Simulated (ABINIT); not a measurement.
# HgTe (Fm-3m) in ABINIT: reference runs

How does HgTe come out in PBE? The cell is run as given and disturbed.

Program: ABINIT 10.8.3 (patched build). These are calculated values, not measurements. Logs are shortened: lines on timing, memory, paths and dates and some standing lists are left out, and cuts for length are marked. The log counts tension as positive stress, the text compression.

**1. The structure**

Symmetry: Fm-3m, No. 225, cubic system. The conventional cell has a = 6.360 Å, b = 6.360 Å, c = 6.360 Å, α = 90.00°, β = 90.00°, γ = 90.00°. Around Hg (site symmetry m-3m) lie 6 Te at 3.18 Å. Around Te (site symmetry m-3m) lie 6 Hg at 3.18 Å.

Measurements of this composition are mostly on another form, of space group No. 216.

**2. Single point, PBE**

Contents of run.abi:

```
pp_dirpath "./"
pseudos "Hg.GGA_PBE-JTH.xml, Te.GGA_PBE-JTH.xml"

acell 8.4984746805 8.4984746805 8.4984746805
rprim
     0.0000000000     0.7071067812     0.7071067812
     0.7071067812     0.0000000000     0.7071067812
     0.7071067812     0.7071067812     0.0000000000
ntypat 2
znucl 80 52
natom 2
typat 1 2
xred
     0.0000000000     0.0000000000     0.0000000000
     0.5000000000     0.5000000000     0.5000000000

ecut 19.0
pawecutdg 38.0

kptopt 1
ngkpt 7 7 7
nshiftk 1
shiftk 0.0 0.0 0.0

ixc 11

nband 13
occopt 3
tsmear 0.05 eV

nstep 100
tolvrs 1.0e-9

iomode 3
prtwf 0
prteig 0
prtebands 0
prtden 1
prtvha 1
prtvclmb 1
prtpot 1
```

Potentials or basis: JTH PAW PBE v2.0.

Launch:

```bash
$ abinit run.abi > log 2>&1
```

run.abo:

```text
.Version 10.8.3 of ABINIT
 Symmetries : space group Fm -3 m (#225); Bravais cF (face-center cubic)
================================================================================
 Values of the parameters that define the memory need of the present run
     intxc =       0    ionmov =       0      iscf =      17    lmnmax =      18
     lnmax =       6     mgfft =      36  mpssoang =       3    mqgrid =    3001
     natom =       2  nloc_mem =       2    nspden =       1   nspinor =       1
    nsppol =       1      nsym =      48    n1xccc =       1    ntypat =       2
    occopt =       3   xclevel =       2
       mpw =        1735          nfft =       46656          nkpt =          20
 PAW method is used; the additional fine FFT grid is defined by:
   mgfftf=        48    nfftf =    110592
================================================================================
================================================================================

--------------------------------------------------------------------------------
------------- Echo of variables that govern the present computation ------------
--------------------------------------------------------------------------------
 -outvars: echo values of preprocessed input variables --------
            acell      8.4984746805E+00  8.4984746805E+00  8.4984746805E+00 Bohr
              amu      2.00590000E+02  1.27600000E+02
             ecut      1.90000000E+01 Hartree
              ixc          11
         kptrlatt        7    0    0      0    7    0      0    0    7
          kptrlen      5.94893228E+01
            natom           2
            nband          13
            ngfft          36      36      36
          ngfftdg          48      48      48
             nkpt          20
            nstep         100
             nsym          48
           ntypat           2
           occopt           3
        pawecutdg      3.80000000E+01 Hartree
         pawxcdev           0
        prtebands           0
           prteig           0
           prtpot           1
         prtvclmb           1
           prtvha           1
            prtwf           0
            rprim      0.0000000000E+00  7.0710678120E-01  7.0710678120E-01
                       7.0710678120E-01  0.0000000000E+00  7.0710678120E-01
                       7.0710678120E-01  7.0710678120E-01  0.0000000000E+00
          spgroup         225
           tolvrs      1.00000000E-09
           tsmear      1.83746611E-03 Hartree
            typat      1  2
           useylm           1
           xangst      0.0000000000E+00  0.0000000000E+00  0.0000000000E+00
                       3.1799999979E+00  3.1799999979E+00  3.1799999979E+00
            xcart      0.0000000000E+00  0.0000000000E+00  0.0000000000E+00
                       6.0093290764E+00  6.0093290764E+00  6.0093290764E+00
             xred      0.0000000000E+00  0.0000000000E+00  0.0000000000E+00
                       5.0000000000E-01  5.0000000000E-01  5.0000000000E-01
            znucl       80.00000   52.00000

================================================================================

 chkinp: Checking input parameters for consistency.

================================================================================
== DATASET  1 ==================================================================

--- !DatasetInfo
iteration_state: {dtset: 1, }
dimensions: {natom: 2, nkpt: 20, mband: 13, nsppol: 1, nspinor: 1, nspden: 1, mpw: 1735, }
cutoff_energies: {ecut:  19.0, pawecutdg:  38.0, }
electrons: {nelect:   1.80000000E+01, charge:   0.00000000E+00, occopt:   3.00000000E+00, tsmear:   1.83746611E-03, }
meta: {optdriver: 0, ionmov: 0, optcell: 0, iscf: 17, paral_kgb: 0, }
...

 Exchange-correlation functional for the present dataset will be:
  GGA: Perdew-Burke-Ernzerhof functional - ixc=11
  J.P.Perdew, K.Burke, M.Ernzerhof, PRL 77, 3865 (1996)

 Real(R)+Recip(G) space primitive vectors, cartesian coordinates (Bohr,Bohr^-1):
 R(1)=  0.0000000  6.0093291  6.0093291  G(1)= -0.0832040  0.0832040  0.0832040
 R(2)=  6.0093291  0.0000000  6.0093291  G(2)=  0.0832040 -0.0832040  0.0832040
 R(3)=  6.0093291  6.0093291  0.0000000  G(3)=  0.0832040  0.0832040 -0.0832040
 Unit cell volume ucvol=  4.3401822E+02 bohr^3
 Angles (23,13,12)=  6.00000000E+01  6.00000000E+01  6.00000000E+01 degrees

 Coarse grid specifications (used for wave-functions):

 getcut: wavevector=  0.0000  0.0000  0.0000  ngfft=  36  36  36
         ecut(hartree)=     19.000   => boxcut(ratio)=   2.15884

 Fine grid specifications (used for densities):

 getcut: wavevector=  0.0000  0.0000  0.0000  ngfft=  48  48  48
         ecut(hartree)=     38.000   => boxcut(ratio)=   2.03537

--- Pseudopotential description ------------------------------------------------
- pspini: atom type   1  psp file is ./Hg.GGA_PBE-JTH.xml
 Pseudopotential format is: paw10
 basis_size (lnmax)=  6 (lmn_size= 18), orbitals=   0   0   1   1   2   2
 Spheres core radius: rc_sph= 2.40020299
 Shapefunction is SIN type: shapef(r)=[sin(pi*r/rshp)/(pi*r/rshp)]**2
 Radius for shape functions =  2.25617906
 Compensation charge density is not taken into account in XC energy/potential

- pspini: atom type   2  psp file is ./Te.GGA_PBE-JTH.xml
 Pseudopotential format is: paw10
 basis_size (lnmax)=  4 (lmn_size=  8), orbitals=   0   0   1   1
 Spheres core radius: rc_sph= 2.31107438
 Shapefunction is SIN type: shapef(r)=[sin(pi*r/rshp)/(pi*r/rshp)]**2
 Radius for shape functions =  2.10488624
 Compensation charge density is not taken into account in XC energy/potential

   2.75286751E+03                                ecore*ucvol(ha*bohr**3)
--------------------------------------------------------------------------------

[... 7 lines left out ...]

     iter   Etot(hartree)      deltaE(h)  residm     nres2
 ETOT  1  -50.430071430309    -5.043E+01 6.245E-02 7.229E+00
 ETOT  2  -50.587632791894    -1.576E-01 3.878E-03 9.214E+00
 ETOT  3  -50.547618308459     4.001E-02 7.565E-04 2.994E+00
 ETOT  4  -50.539873482795     7.745E-03 4.570E-04 1.925E-01
 ETOT  5  -50.540255304953    -3.818E-04 2.047E-04 7.308E-02
 ETOT  6  -50.540327055497    -7.175E-05 6.642E-05 7.257E-02
 ETOT  7  -50.540142096771     1.850E-04 1.211E-04 8.579E-03
 ETOT  8  -50.540172775889    -3.068E-05 2.172E-05 1.704E-03
 ETOT  9  -50.540175601682    -2.826E-06 3.244E-05 7.886E-04
 ETOT 10  -50.540175373005     2.287E-07 9.790E-06 3.005E-04
 ETOT 11  -50.540174998463     3.745E-07 1.080E-05 6.111E-05
 ETOT 12  -50.540174891702     1.068E-07 8.099E-06 2.864E-07
 ETOT 13  -50.540174956112    -6.441E-08 5.127E-06 3.908E-06
 ETOT 14  -50.540174949515     6.597E-09 6.671E-06 1.086E-06
 ETOT 15  -50.540174948032     1.483E-09 4.235E-06 3.991E-07
 ETOT 16  -50.540174947561     4.715E-10 5.569E-06 3.241E-08
 ETOT 17  -50.540174947819    -2.589E-10 3.506E-06 5.529E-08
 ETOT 18  -50.540174947850    -3.019E-11 4.589E-06 8.565E-08
 ETOT 19  -50.540174947641     2.085E-10 2.886E-06 7.004E-09
 ETOT 20  -50.540174947670    -2.903E-11 3.779E-06 7.667E-09
 ETOT 21  -50.540174947655     1.513E-11 2.373E-06 2.103E-09
 ETOT 22  -50.540174947654     1.272E-12 3.101E-06 2.618E-10

 At SCF step   22       nres2   =  2.62E-10 < tolvrs=  1.00E-09 =>converged.

 Cartesian components of stress tensor (hartree/bohr^3)
  sigma(1 1)=  1.26914473E-04  sigma(3 2)=  0.00000000E+00
  sigma(2 2)=  1.26914473E-04  sigma(3 1)=  0.00000000E+00
  sigma(3 3)=  1.26914473E-04  sigma(2 1)=  0.00000000E+00

--- !ResultsGS
iteration_state: {dtset: 1, }
comment   : Summary of ground state results
lattice_vectors:
- [  0.0000000,   6.0093291,   6.0093291, ]
- [  6.0093291,   0.0000000,   6.0093291, ]
- [  6.0093291,   6.0093291,   0.0000000, ]
lattice_lengths: [   8.49847,    8.49847,    8.49847, ]
lattice_angles: [ 60.000,  60.000,  60.000, ] # degrees, (23, 13, 12)
lattice_volume:   4.3401822E+02
convergence: {deltae:  1.272E-12, res2:  2.618E-10, residm:  3.101E-06, diffor: null, }
etotal    :  -5.05401749E+01
entropy   :   0.00000000E+00
fermie    :  -1.12295377E-01
cartesian_stress_tensor: # hartree/bohr^3
- [  1.26914473E-04,   0.00000000E+00,   0.00000000E+00, ]
- [  0.00000000E+00,   1.26914473E-04,   0.00000000E+00, ]
- [  0.00000000E+00,   0.00000000E+00,   1.26914473E-04, ]
pressure_GPa:  -3.7340E+00
xred      :
- [  0.0000E+00,   0.0000E+00,   0.0000E+00, Hg]
- [  5.0000E-01,   5.0000E-01,   5.0000E-01, Te]
cartesian_forces: # hartree/bohr
- [ -0.00000000E+00,  -0.00000000E+00,  -0.00000000E+00, ]
[... 5 lines left out ...]
 ------------------------------------------------
 Atom  Sphere_radius  Integrated_density
    1        2.40020          9.87397372
    2        2.31107          3.02137108

================================================================================

 ----iterations are completed or convergence reached----

 Mean square residual over all n,k,spin=   19.062E-09; max=  31.009E-07
 reduced coordinates (array xred) for    2 atoms
       0.000000000000      0.000000000000      0.000000000000
       0.500000000000      0.500000000000      0.500000000000
 rms dE/dt=  0.0000E+00; max dE/dt=  0.0000E+00; dE/dt below (all hartree)
    1       0.000000000000      0.000000000000      0.000000000000
    2       0.000000000000      0.000000000000      0.000000000000

 cartesian coordinates (angstrom) at end:
    1      0.00000000000000     0.00000000000000     0.00000000000000
    2      3.17999999791044     3.17999999791044     3.17999999791044

 cartesian forces (hartree/bohr) at end:
[... 6 lines left out ...]
    2     -0.00000000000000    -0.00000000000000    -0.00000000000000
 frms,max,avg= 0.0000000E+00 0.0000000E+00   0.000E+00  0.000E+00  0.000E+00 e/A
 length scales=  8.498474680500  8.498474680500  8.498474680500 bohr
              =  4.497199125306  4.497199125306  4.497199125306 angstroms
 Fermi (or HOMO) energy (hartree) =  -0.11230   Average Vxc (hartree)=  -0.33460
 Eigenvalues (hartree) for nkpt=  20  k points:
 kpt#   1, nband= 13, wtk=  0.00292, kpt=  0.0000  0.0000  0.0000 (reduced coord)
  -0.52686   -0.34383   -0.34383   -0.34187   -0.34187   -0.34187   -0.16402   -0.13300
  -0.13300   -0.13300    0.16757    0.16763    0.17011
      occupation numbers for kpt#   1
   2.00000    2.00000    2.00000    2.00000    2.00000    2.00000    2.00000    1.99997
   1.99997    1.99997    0.00000    0.00000    0.00000
 prteigrs : prtvol=0 or 1, do not print more k-points.

--- !EnergyTerms
iteration_state     : {dtset: 1, }
comment             : Components of total free energy in Hartree
kinetic             :  1.26812944868539E+01
hartree             :  1.11099733913584E+01
xc                  : -7.22773765858012E+00
Ewald energy        : -4.08613297867813E+01
psp_core            :  6.34274648309067E+00
local_psp           : -3.15018307857904E+01
PAW spherical_terms : -1.08295945440567E+00
internal            : -5.05398433242544E+01
'-kT*entropy'       : -3.11162772920700E-04
total_energy        : -5.05401544870274E+01
total_energy_eV     : -1.37526766467805E+03
...

--- !EnergyTermsDC
iteration_state     : {dtset: 1, }
comment             : '"Double-counting" decomposition of free energy'
band_energy         : -5.58743672660873E+00
Ewald energy        : -4.08613297867813E+01
psp_core            :  6.34274648309067E+00
xc_dc               : -1.14923500335963E+01
PAW spherical_terms :  1.05850627901487E+00
internal            : -5.05398637848808E+01
'-kT*entropy'       : -3.11162772920700E-04
total_energy_dc     : -5.05401749476537E+01
total_energy_dc_eV  : -1.37526822144006E+03
...

--- !EnergyTermsWithPAWCore
iteration_state     : {dtset: 1, }
comment             : 'Components of total free energy, including PAW core contributions'
Total energy        : -2.64173139106177E+04
Total energy DC     : -2.64173139310784E+04
Total energy (eV)   : -7.18851732403146E+05
Total energy DC (eV): -7.18851732959908E+05
...

 Cartesian components of stress tensor (hartree/bohr^3)
  sigma(1 1)=  1.26914473E-04  sigma(3 2)=  0.00000000E+00
  sigma(2 2)=  1.26914473E-04  sigma(3 1)=  0.00000000E+00
  sigma(3 3)=  1.26914473E-04  sigma(2 1)=  0.00000000E+00

-Cartesian components of stress tensor (GPa)         [Pressure= -3.7340E+00 GPa]
- sigma(1 1)=  3.73395272E+00  sigma(3 2)=  0.00000000E+00
- sigma(2 2)=  3.73395272E+00  sigma(3 1)=  0.00000000E+00
- sigma(3 3)=  3.73395272E+00  sigma(2 1)=  0.00000000E+00

== END DATASET(S) ==============================================================
================================================================================

 -outvars: echo values of variables after computation  --------
            acell      8.4984746805E+00  8.4984746805E+00  8.4984746805E+00 Bohr
           etotal     -5.0540174948E+01
            fcart     -0.0000000000E+00 -0.0000000000E+00 -0.0000000000E+00
                      -0.0000000000E+00 -0.0000000000E+00 -0.0000000000E+00
            rprim      0.0000000000E+00  7.0710678120E-01  7.0710678120E-01
                       7.0710678120E-01  0.0000000000E+00  7.0710678120E-01
                       7.0710678120E-01  7.0710678120E-01  0.0000000000E+00
           strten      1.2691447342E-04  1.2691447342E-04  1.2691447342E-04
                       0.0000000000E+00  0.0000000000E+00  0.0000000000E+00
           xangst      0.0000000000E+00  0.0000000000E+00  0.0000000000E+00
                       3.1799999979E+00  3.1799999979E+00  3.1799999979E+00
             xred      0.0000000000E+00  0.0000000000E+00  0.0000000000E+00
                       5.0000000000E-01  5.0000000000E-01  5.0000000000E-01
 Calculation completed.
```

Run time: 35 s. Hardware: 1 thread of Arm Neoverse V1, shared host; peak memory 0.13 GiB.

What came out:

| Property | Result |
| --- | --- |
| Free energy | -1375.2682 eV |
| Pressure | -3.7 GPa |
| Band gap on the k mesh | none (metal or under the smearing width) |
| Valence electrons inside the program's atomic spheres | Hg 9.87; Te 3.02 |

**3. Single point, PBE**

Contents of run.py:

```python
import json, os
import numpy as np
from ase.units import GPa
from ase.calculators.abinit import Abinit, AbinitProfile
from ase import Atoms

atoms = Atoms(['Hg', 'Te'],
              cell=[[0.0, 3.18, 3.18], [3.18, 0.0, 3.18], [3.18, 3.18, 0.0]],
              scaled_positions=[[0.0, 0.0, 0.0], [0.5, 0.5, 0.5]],
              pbc=True)

profile = AbinitProfile(command='abinit', pp_paths=[os.path.abspath('pseudos')])
params = dict(
    pps='pawxml', xc='PBE',
    ecut=517.0163,
    pawecutdg=1034.0327,
    kptopt=1,
    ngkpt=[7, 7, 7],
    nshiftk=1,
    shiftk=[0.0, 0.0, 0.0],
    ixc=11,
    nband=13,
    occopt=3,
    tsmear=0.05,
    nstep=100,
    tolvrs=1e-09,
    prtwf=0,
    prtden=0,
)

atoms.calc = Abinit(profile=profile, directory='run', **params)
energy = atoms.get_potential_energy()
forces = atoms.get_forces()
stress = atoms.get_stress()
print(f'energy {energy:.6f} eV')
print('forces (eV/A)')
print(np.round(forces, 5))
print('stress (GPa, Voigt, tension positive)', np.round(stress / GPa, 4))
json.dump(dict(energy=energy, forces=forces.tolist(), stress=stress.tolist(), cell=atoms.cell.tolist(), frac=atoms.get_scaled_positions(wrap=False).tolist()), open('results.json', 'w'))
```

Potentials or basis: JTH PAW PBE v2.0.

Launch:

```bash
$ python run.py
```

Wall time 36 s (1 thread of Arm Neoverse V1, shared host); peak memory 0.12 GiB.

The run converged. Its results:

| Item | Value |
| --- | --- |
| Free energy | -1375.2682 eV |
| Pressure | -3.7 GPa |
| Band gap on the k mesh | none (metal or under the smearing width) |
| Valence electrons inside the program's atomic spheres | Hg 9.87; Te 3.02 |

Levels at points of the mesh, in eV from the Fermi level:
```
           k point  band 6  band 7  band 8  band 9  band 10  band 11  band 12  band 13
(0.00, 0.00, 0.00)   -6.25   -1.41   -0.56   -0.56    -0.56     7.62     7.62     7.68
```

**4. Single point, PBE (atoms moved at random, drawn with an rms of 0.05 Å)**

Contents of run.abi:

```
# Pseudopotentials
pp_dirpath "./"
pseudos "Hg.GGA_PBE-JTH.xml, Te.GGA_PBE-JTH.xml"

# Structure
acell 8.4984746805 8.4984746805 8.4984746805
rprim
     0.0000000000     0.7071067812     0.7071067812
     0.7071067812     0.0000000000     0.7071067812
     0.7071067812     0.7071067812     0.0000000000
ntypat 2
znucl 80 52
natom 2
typat 1 2
xred
    -0.0164790000     0.0158170000     0.0132170000
     0.5032390000     0.5090310000     0.4889780000
chkprim 0
chksymtnons 0
tolsym 1.0e-6

# Plane-wave basis
ecut 19.0
pawecutdg 38.0

# k points
kptopt 1
ngkpt 7 7 7
nshiftk 1
shiftk 0.0 0.0 0.0

# Exchange and correlation
ixc 11

# Bands and occupations
nband 13
occopt 3
tsmear 0.00183747

# SCF cycle
nstep 100
tolvrs 1.0e-9

# Output
iomode 3
prtwf 0
prtden 0
prteig 0
prtebands 0
```

Launch:

```bash
$ abinit run.abi > log 2>&1
```

It took 3.3 min on 1 thread of Arm Neoverse V1, shared host; peak memory 0.24 GiB.

It converged, with:

| Item | Value |
| --- | --- |
| Free energy | -1375.2643 eV |
| Pressure | -3.6 GPa |
| Largest force | 0.078 eV/Å |
| Band gap on the k mesh | none (metal or under the smearing width) |
| Valence electrons inside the program's atomic spheres | Hg 9.87; Te 3.03 |

Forces in eV/Å, atoms in the order of the input:
```
Hg  -0.072 -0.008  0.027
Te   0.072  0.008 -0.027
```

Stress tensor (GPa, compression positive):
```
-3.44  0.00  0.02
 0.00 -3.72  0.00
 0.02  0.00 -3.67
```

Levels at points of the mesh, in eV from the Fermi level:
| k point | band 6 | band 7 | band 8 | band 9 | band 10 | band 11 | band 12 | band 13 |
| --- | --- | --- | --- | --- | --- | --- | --- | --- |
| (0.00, 0.00, 0.00) | -6.24 | -1.40 | -0.55 | -0.55 | -0.54 | 7.35 | 7.38 | 7.62 |

Spin-orbit coupling is left out, which matters for the levels of Hg, Te.
